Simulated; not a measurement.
# TlNiF3 (Pm-3m): equation of state, part 2 of 2

The steps go on from the part before.

## (7) Single point, PBEsol, collinear spin, ferromagnetic start, 14.20 Å³/atom (volume scaled by 1.04)

File input.yaml:

```yaml
crystal:
  lattice:
    - [4.1411447115, 0.0, 0.0]
    - [0.0, 4.1411447115, 0.0]
    - [0.0, 0.0, 4.1411447115]
  atoms:
    - { symbol: Tl, position: [0.5, 0.5, 0.5] }
    - { symbol: Ni, position: [0.0, 0.0, 0.0], spin: 1.0 }
    - { symbol: F, position: [0.0, 0.0, 0.5] }
    - { symbol: F, position: [0.0, 0.5, 0.0] }
    - { symbol: F, position: [0.5, 0.0, 0.0] }
hamiltonian:
  xc: pbesol
  pseudopotentials: { kind: paw }
magnetization:
  spin_polarized: true
kpoints:
  mp_grid: { grid: [7, 7, 7] }
scf:
  occupations: { method: fermi_dirac, width: 0.05 }
output:
  forces: true
  stress: true
  eigenvalues: true
```

Launch:

```
$ dft run input.yaml --threads 2 --pin off --max-ram 5632MiB --backend cpu --events-out ev --progress --plain --runs-dir out
```

Wall time 4.3 s (2 threads of Arm Neoverse V2, shared host); peak memory 0.39 GiB.

Results (log left out):

```yaml
Free_energy: -19501.7200 eV
Pressure: -4.0 GPa
Band_gap_on_the_k_mesh: 0.45 eV, indirect (least direct gap 0.72 eV)
Net_moment: 2.00 μB per cell
Absolute_moment: 2.03 μB per cell
Site_moments: Tl -0.00; Ni +1.69; F +0.08 μB
```

Caveat: odd divisions of the mesh miss points on the zone boundary, where band edges often lie, so the gap on the mesh can be too wide; the pressure holds a Pulay correction of +0.6 GPa for the finite cutoff; spin-orbit coupling is left out, which as a rule narrows the gap of such compounds by several tenths of an eV; a cell with one magnetic atom can't hold antiferromagnetic order, which such compounds often take; the PAW data sets come from PBE, with cores solved anew for the run's functional, which leaves a small shift of forces and pressure.

## (8) Single point, PBEsol, collinear spin, ferromagnetic start, 14.48 Å³/atom (volume scaled by 1.06)

input.yaml: that of step 7 with these lines changed.

```diff
@@ -2,5 +2,5 @@
   lattice:
-    - [4.1411447115, 0.0, 0.0]
-    - [0.0, 4.1411447115, 0.0]
-    - [0.0, 0.0, 4.1411447115]
+    - [4.1675221406, 0.0, 0.0]
+    - [0.0, 4.1675221406, 0.0]
+    - [0.0, 0.0, 4.1675221406]
   atoms:
```

Potentials or basis: built-in PAW.

Launch:

```
$ dft run input.yaml --threads 2 --pin off --max-ram 5632MiB --backend cpu --events-out ev --progress --plain --runs-dir out
```

Log:

```text
Warning: RAYON_NUM_THREADS=2 ignored (pool sized by the plan → 2); use --threads N
Engine: dft, aarch64-unknown-linux-gnu
Pseudopotentials: kind: paw
Pseudopotential: Tl, paw, valence charge 13, recommended cutoff 420 eV (normal), Tl.paw
Pseudopotential: Ni, paw, valence charge 18, recommended cutoff 420 eV (normal), Ni.paw
Pseudopotential: F, paw, valence charge 7, recommended cutoff 420 eV (normal), F.paw
Functional definition: PBEsol
  exchange = pbesol_x
  correlation = pbesol_c
Crystal: 5 atoms, lattice volume = 72.383 Å³
Basis set: ecut = 420 eV, 1365 PW (Γ), exchange–correlation on 60×60×60 points (8 copies of the dense FFT grid, shifted against one another)
Bands: 32, of which v1, the nominal top of the filled ones, is band 26 counted from 1 (25 counted from 0)
Symmetry: 48 space group operations
Space group: Pm-3m (ITA 221), of the structure as read, at distance tolerance 4.2e-5 Å
Magnetic group: BNS 221.92 (UNI 1594), of the structure as read, at distance tolerance 4.2e-5 Å
k-points: 20 of 343
Non-local potential: Tl, projectors of the file, l = 0: 2, l = 1: 2, l = 2: 2, l = 3: 1
Non-local potential: Ni, projectors of the file, l = 0: 3, l = 1: 2, l = 2: 3, l = 3: 1
Non-local potential: F, projectors of the file, l = 0: 2, l = 1: 2, l = 2: 1
PAW form: soft (Blöchl's): semilocal exchange-correlation on the pseudo side does not see the compensation charge
PAW frozen core: Tl, regenerated for the run's functional, and the local potential with it (the file was generated under x = pbe(κ = 0.804, μ = 0.2195149727645171), c = pbe(β = 0.06672455060314922))
PAW frozen core: Ni, regenerated for the run's functional, and the local potential with it (the file was generated under x = pbe(κ = 0.804, μ = 0.2195149727645171), c = pbe(β = 0.06672455060314922))
PAW frozen core: F, regenerated for the run's functional, and the local potential with it (the file was generated under x = pbe(κ = 0.804, μ = 0.2195149727645171), c = pbe(β = 0.06672455060314922))
PAW one-centre angular grid: Tl, 590 points (default); XC on 64 Gauss nodes
PAW one-centre angular grid: Ni, 590 points (default); XC on 64 Gauss nodes
PAW one-centre angular grid: F, 110 points (default); XC on 64 Gauss nodes
Initial density: superposition of atomic densities (chi_scale 0.1, normalization cell, long waves kept (reshape's long-wave potential 0.06 eV rms))
[... 22 lines left out ...]
SCF 1 converged in 15 iterations: F = -19501.679926 eV  dr2 = 2.04e-9
SCF converged after 15 iterations
Magnetization: 2.0000 μB (27.0000 up, 25.0000 down)
Absolute magnetization: 2.0323 μB (∫|ρ↑−ρ↓|, with the PAW one-centre terms)
Spin contamination: 0.0018 ħ² per cell (⟨S²⟩ above its minimum at these occupations)
Per-site moments (μB) at R_I (Å): [(-0.0007814935240498887, 1.2155893061248761), (1.6900616851616876, 0.8595514414987501), (0.08298132432394532, 0.8595514414987501), (0.08298132432394476, 0.8595514414987501), (0.08298132432394506, 0.8595514414987501)]
Free energy (F): -19501.679926 eV
Harris-Foulkes:  -19501.679926 eV  (|F-HF|=1.83e-9)
Internal energy: -19501.679288 eV  (E = F + TS)
E sigma→0 (E₀):  -19501.679607 eV
Entropy (-TS):   -0.000638 eV (-0.128 meV/atom)
Fermi energy:    6.677478 eV
--- Per-component energies (eV) ---
  E_band       = -555.134949
  E_kinetic    = 1218.957582
  E_local      = -7409.940668  (includes V_loc(G=0)·N_el)
  E_nonlocal   = 1186.823941
  E_hartree    = 2996.224554
  E_xc         = -544.314529
  E_vxc        = -548.904506  (∫ρ·V_xc dr)
  E_paw        = -12193.676216  (= ΣΔE_a)
  E_vpaw       = -994.529418  (= ΣTr[D̂ρ^β])
  E_aug_tail   = 0.006951  (compensation charges beyond the density's cutoff)
  E_ewald      = -4756.123784
  E_core_change = 0.362882  (= ΣΔE_core)
  E_smearing   = -0.000638  (= −TS)
  E_closure    = -0.000000  (closes the sum)
  Σ components = -19501.679926   (vs F -19501.679926, Δ=0.00e0)
--- Forces (eV/Å), atoms counted from 1 ---
  atom   1  Tl     0.00000000    -0.00000000     0.00000000
  atom   2  Ni    -0.00000000     0.00000000    -0.00000000
  atom   3  F      0.00000000     0.00000000     0.00000000
  atom   4  F      0.00000000    -0.00000000     0.00000000
  atom   5  F     -0.00000000    -0.00000000    -0.00000000
  max |Σ_I F_I| component: 8.24e-29 eV/Å
--- Stress (GPa, compression-positive) ---
       -5.281764       0.000000       0.000000
        0.000000      -5.281764       0.000000
        0.000000       0.000000      -5.281764
  P = ⅓ Tr σ = -5.2818 GPa (-52.818 kbar)
--- Band table (eV; the first three rows and the last of 40) ---
  k-point 0 ↑: bands = ["-97.4977", "-58.0138", "-58.0138", "-58.0138", "-15.8393", "-15.2996", "-15.2996", "-2.5788", "-2.5788", "-2.4994", "-2.4994", "-2.4994", "1.4399", "1.4399", "1.4399", "2.8829", "3.4488", "3.4488", "3.4488", "3.4747", "3.4747", "3.4747", "3.8659", "3.8659", "4.5574", "4.5574", "4.5574", "11.5337", "14.2356", "14.2356", "14.2356", "17.2976"]
  k-point 1 ↑: bands = ["-97.4977", "-58.0139", "-58.0138", "-58.0138", "-15.8116", "-15.3151", "-15.2983", "-2.5907", "-2.5614", "-2.5179", "-2.5179", "-2.4984", "1.2172", "1.4965", "1.4965", "2.3486", "3.2918", "3.2918", "3.4737", "3.4879", "3.4879", "3.7840", "3.8661", "4.4030", "4.5569", "4.7060", "4.7060", "11.5025", "13.6252", "14.1792", "14.1792", "17.4823"]
  k-point 2 ↑: bands = ["-97.4977", "-58.0140", "-58.0138", "-58.0138", "-15.7404", "-15.3588", "-15.2952", "-2.6173", "-2.5586", "-2.5586", "-2.5222", "-2.4962", "0.8509", "1.6420", "1.6420", "1.6820", "2.9729", "2.9729", "3.4729", "3.5472", "3.5472", "3.8667", "4.4458", "4.5556", "4.9590", "4.9590", "5.0863", "10.8387", "13.5523", "14.0482", "14.0482", "17.9550"]
  k-point 19 ↓: bands = ["-95.3403", "-55.9045", "-55.9045", "-55.9045", "-15.2722", "-15.2445", "-15.2445", "-2.5246", "-2.5208", "-2.5208", "-2.4555", "-2.4555", "0.2329", "1.6067", "1.7916", "1.7916", "1.9730", "1.9730", "4.0440", "4.0440", "4.0540", "4.3819", "6.2941", "6.2941", "6.2943", "8.4723", "8.4723", "12.3505", "12.6780", "12.6780", "15.3743", "15.8660"]
```

Wall time 4.2 s (2 threads of Arm Neoverse V2, shared host); peak memory 0.39 GiB.

Results:

| Property | Result |
| --- | --- |
| Free energy | -19501.6799 eV |
| Pressure | -5.3 GPa |
| Band gap on the k mesh | 0.45 eV, indirect (least direct gap 0.71 eV) |
| Net moment | 2.00 μB per cell |
| Absolute moment | 2.03 μB per cell |
| Site moments | Tl -0.00; Ni +1.69; F +0.08 μB |

Caveat: odd divisions of the mesh miss points on the zone boundary, where band edges often lie, so the gap on the mesh can be too wide; the pressure holds a Pulay correction of +0.6 GPa for the finite cutoff; spin-orbit coupling is left out, which as a rule narrows the gap of such compounds by several tenths of an eV; a cell with one magnetic atom can't hold antiferromagnetic order, which such compounds often take; the PAW data sets come from PBE, with cores solved anew for the run's functional, which leaves a small shift of forces and pressure.

## (9) Equation of state, PBEsol, collinear spin, ferromagnetic start

Potentials or basis: built-in PAW.

This step only gathers the single runs of the series.

Results:

| Property | Result |
| --- | --- |
| Equilibrium volume | 13.49 Å³/atom |
| Bulk modulus | 89 GPa |
| Pressure derivative of the bulk modulus | 4.8 |

Energy against volume, from the lowest point:
```tsv
volume (Å³/atom)	energy (meV/atom)
12.838	9.56
13.111	2.98
13.384	0.00
13.657	0.31
13.930	3.46
14.203	9.14
14.477	17.17
```
